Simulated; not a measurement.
A relaxation computed with an electronic-structure code, from input to last step.

```yaml
crystal:
  lattice:
    - [1.2566514629, 0.7255280603, 4.1361784301]
    - [-1.2566514629, 0.7255280603, 4.1361784301]
    - [0.0, -1.4510561207, 4.1361784301]
  atoms:
    - { symbol: Cu, position: [0.0, 0.0, 0.0] }
    - { symbol: Ni, position: [0.5, 0.5, 0.5] }
basis:
  ecutwfc: 420
kpoints:
  mp_grid: { grid: [21, 21, 21] }
hamiltonian:
  xc: lda
scf:
  occupations: { method: gaussian, width: 0.1 }
output:
  forces: true
  stress: true
  eigenvalues: true
relax:
  adjacent_minimum: "off"
  f_tol: 0.005
  max_steps: 50
  cell: { stress_tol: 0.05 }
```

```bash
dft run input.yaml --threads 1 --pin off --max-ram 2560MiB --backend cpu --events-out ev --progress --plain --runs-dir out
```

Theory: DFT LDA, scalar-relativistic, plane waves, PAW.

Of 5 frames 5 are shown, positions in Å and forces in eV/Å; the SCF threshold varies from step to step. Steps run on the plane waves of an earlier cell, with a Pulay correction in the pressure. The basis is chosen afresh for the last frame, the zero of the energies, and at times for earlier ones too; energy and pressure step there, also at an unchanged geometry.

```xyz
2
Lattice="1.2567 0.7255 4.1362 -1.2567 0.7255 4.1362 0.0000 -1.4511 4.1362" Properties=species:S:1:pos:R:3:forces:R:3 pbc="T T T" step=1 free_energy_over_end_meV_per_atom=50.05 pressure_GPa=-15.69
Cu    0.0000    0.0000    0.0000    0.0000    0.0000    0.0000
Ni    0.0000    0.0000    6.2043    0.0000    0.0000    0.0000
2
Lattice="1.2376 0.7146 4.0712 -1.2376 0.7146 4.0712 0.0000 -1.4291 4.0712" Properties=species:S:1:pos:R:3:forces:R:3 pbc="T T T" step=2 free_energy_over_end_meV_per_atom=11.01 pressure_GPa=-8.18
Cu    0.0000    0.0000    0.0000    0.0000    0.0000    0.0000
Ni    0.0000    0.0000    6.1069    0.0000    0.0000    0.0000
2
Lattice="1.2181 0.7033 4.0061 -1.2181 0.7033 4.0061 0.0000 -1.4065 4.0061" Properties=species:S:1:pos:R:3:forces:R:3 pbc="T T T" step=3 free_energy_over_end_meV_per_atom=-0.20 pressure_GPa=1.77
Cu    0.0000    0.0000    0.0000    0.0000    0.0000    0.0000
Ni    0.0000    0.0000    6.0092    0.0000    0.0000    0.0000
2
Lattice="1.2211 0.7050 4.0171 -1.2211 0.7050 4.0171 0.0000 -1.4101 4.0171" Properties=species:S:1:pos:R:3:forces:R:3 pbc="T T T" step=4 free_energy_over_end_meV_per_atom=-0.59 pressure_GPa=0.00
Cu    0.0000    0.0000    0.0000    0.0000    0.0000    0.0000
Ni    0.0000    0.0000    6.0256    0.0000    0.0000    0.0000
2
Lattice="1.2211 0.7050 4.0171 -1.2211 0.7050 4.0171 0.0000 -1.4101 4.0171" Properties=species:S:1:pos:R:3:forces:R:3 pbc="T T T" step=5 free_energy_over_end_meV_per_atom=0.00 pressure_GPa=0.00
Cu    0.0000    0.0000    0.0000    0.0000    0.0000    0.0000
Ni    0.0000    0.0000    6.0256    0.0000    0.0000    0.0000
```

It took 2.5 min on 1 thread of Arm Neoverse V1 (shared host), peak memory 0.67 GiB.

Spin polarisation was left out, and a magnetic state may lie lower.